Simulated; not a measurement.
# Cs2Pd3S4: reading a single point

```
S Cs Pd
1.0
     3.11264    0.00000    5.26738
     3.11388   -6.95722    0.00000
     3.11512    0.00000   -5.26738
S Cs Pd
4 2 3
Direct
  0.55700 0.21400 0.22000
  0.22900 0.21400 0.56600
  0.44300 0.78600 0.78000
  0.77100 0.78600 0.43400
  0.16300 0.67400 0.16300
  0.83700 0.32600 0.83700
  0.50000 0.00000 0.50000
  0.00000 0.00000 0.50000
  0.50000 0.00000 0.00000
```

Method: PBE, no spin polarisation; PAW, plane waves to 420 eV, 5×5×5 Γ-centred mesh, cold occupations (width 0.0262 eV), atoms fixed.

Stress: The pressure is 5.1 GPa (compression positive), so with the atoms held at these fractions the cell would first expand; the forces are large, so a full relaxation may end otherwise. The principal stresses 4.3, 5.5, 5.6 GPa differ, so its shape would change too.
Electronic structure: The gap is 1.39 eV, indirect (the least direct gap found is 1.47 eV).
Forces: The largest is on S1 (and as large on other atoms): 0.93 eV/Å, components (0.29, -0.89, -0.01). It makes 145° with the line to a nearest neighbour, Pd9 at 2.30 Å, pointing away from it.
Contacts: S–Pd at 2.30 Å: least valence density 0.67 e/Å³ and ELF 0.39 there. Cs–S at 3.58 Å: least valence density 0.07 e/Å³ and ELF 0.04 there, a closed-shell (ionic or weak) contact. Cs–Pd at 3.81 Å: least valence density 0.06 e/Å³ and ELF 0.04 there. These are pseudo-fields; inside the PAW spheres they differ from the all-electron ones.
Band edges: Within 0.7 eV of the edges, the states project mainly on Pd d (56 %) and S p (41 %) below the gap and on S p (57 %) and Pd d (32 %) above it.
Formation energy: -0.74 eV an atom against the elements' usual phases (free molecules for gases, crystals otherwise, with no correction for O₂ or N₂), so it is bound against them; other compounds may still compete. Relaxing would lower it.

Origin: a database entry at a rescaled volume.

Cost: the run behind this (9 atoms in its input) took 66 s on one thread (processor not recorded). The program was a development build.
